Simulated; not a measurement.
MgPd:

```
Pd Mg
1.0
     3.16000    0.00000    0.00000
     0.00000    3.16000    0.00000
     0.00000    0.00000    3.16000
Pd Mg
1 1
Cartesian
  1.5800 1.5800 1.5800
  0.0000 0.0000 0.0000
```

| Quantity | Value |
| --- | --- |
| Program | unnamed code |
| Task | relaxation of cell and atoms |
| Functional | PBE |
| Dispersion | D3(BJ) |
| Potentials or basis | built-in PAW |
| Cutoff | 420 eV (not typed: the program's choice for these potentials) |
| k mesh | 8 × 8 × 8 |
| Occupations | fermi-dirac, width 0.05 eV |
| Spin | no spin polarisation |

At the start: volume 15.78 Å³/atom.

Problem. How do energy, volume and symmetry change on relaxing?

Solution. It ends after 4 steps and the volume is 15.37 Å³/atom (-2.6 %); space group Pm-3m (No. 221, to 0.05 Å).

The path:
| step | energy change (eV) | largest force (eV/Å) | volume (Å³) |
| --- | --- | --- | --- |
| 1 | 0.0000 | 0.0000 | 31.55 |
| 2 | -0.0067 | 0.0000 | 30.56 |
| 3 | -0.0070 | 0.0000 | 30.74 |
| 4 | -0.0068 | 0.0000 | 30.74 |

Final structure:
```
CELL_PARAMETERS angstrom
3.13274 0.00000 0.00000
0.00000 3.13274 0.00000
0.00000 0.00000 3.13274
ATOMIC_POSITIONS crystal
Pd 0.50000 0.50000 0.50000
Mg 0.00000 0.00000 0.00000
```

Caveat: the plane-wave basis is chosen anew once the cell has moved, so the energies of steps on either side of that aren't comparable; pairwise dispersion overbinds metals, which lowers pressure and volume.

Run time: the PBE+D3(BJ) cell relaxation behind this (2 atoms in its input) took 2 s of wall time on 2 threads of Intel Xeon 6975P-C (Granite Rapids), with a peak memory of 0.31 GiB. Command: `dft run input.yaml --threads 2 --pin off --max-ram 5632MiB --backend cpu --events-out ev --progress --plain --runs-dir out`. The host was shared with other jobs. The program was a development build.
